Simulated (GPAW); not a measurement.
Crystal: PtS2.

```
Pt S
1.0
     3.54320    0.00000    0.00000
    -1.77160    3.06850    0.00000
     0.00000    0.00000    5.03880
Pt S
1 2
Cartesian
  0.0000 0.0000 0.0000
  1.7716 1.0228 3.8950
  0.0000 2.0457 1.1438
```

- Program: GPAW 26.7.0
- Task: relaxation of cell and atoms
- Functional: PBEsol
- Dispersion: D3
- Potentials or basis: PAW data sets generated in the run's folder for this functional
- Cutoff: 600 eV
- Basis: pw
- k mesh: 6 × 6 × 4
- Occupations: fermi-dirac, width 0.05 eV
- Spin: no spin polarisation

At the start: pressure 4.3 GPa; volume 18.26 Å³/atom.

How do energy, volume and symmetry change on relaxing?

Over 15 steps the energy falls by 63.9 meV/atom and the volume is 16.16 Å³/atom (-11.5 %); space group P-3m1 (No. 164, to 0.05 Å).

The path:
```tsv
step	energy change (eV)	largest force (eV/Å)	pressure (GPa)	volume (Å³)
1	0.0000	0.9982	4.35	54.78
2	-0.0323	0.6957	1.96	55.17
3	-0.0581	0.1942	-1.75	55.69
4	-0.0616	0.1208	-2.12	55.60
5	-0.0768	0.1183	-2.77	54.67
6	-0.0888	0.2195	-2.18	53.40
7	-0.0983	0.1902	-0.54	51.98
8	-0.1055	0.0828	0.96	51.10
9	-0.1182	0.1060	2.92	50.01
10	-0.1396	0.3107	4.98	48.57
11	-0.1663	0.3986	5.19	47.59
12	-0.1842	0.3233	2.21	48.26
13	-0.1906	0.0763	0.67	48.22
14	-0.1916	0.0009	-0.26	48.63
15	-0.1916	0.0012	-0.01	48.48
```

Final structure:
```
Pt S
1.0
     3.57930    0.00000    0.00000
    -1.78965    3.09976    0.00000
     0.00000    0.00000    4.36951
Pt S
1 2
Cartesian
  0.0000 0.0000 0.0000
  1.7896 1.0333 3.1889
  0.0000 2.0665 1.1806
```

Caveat: the real-space grid changes only in steps as the cell moves; pairwise dispersion overbinds metals, which lowers pressure and volume.

Run time: the PBEsol+D3 cell relaxation behind this (3 atoms in its input) needed 5.4 min of wall time on one thread of Intel Xeon Platinum 8259CL (Skylake/Cascade Lake). The host was shared with other jobs, which can slow a run.
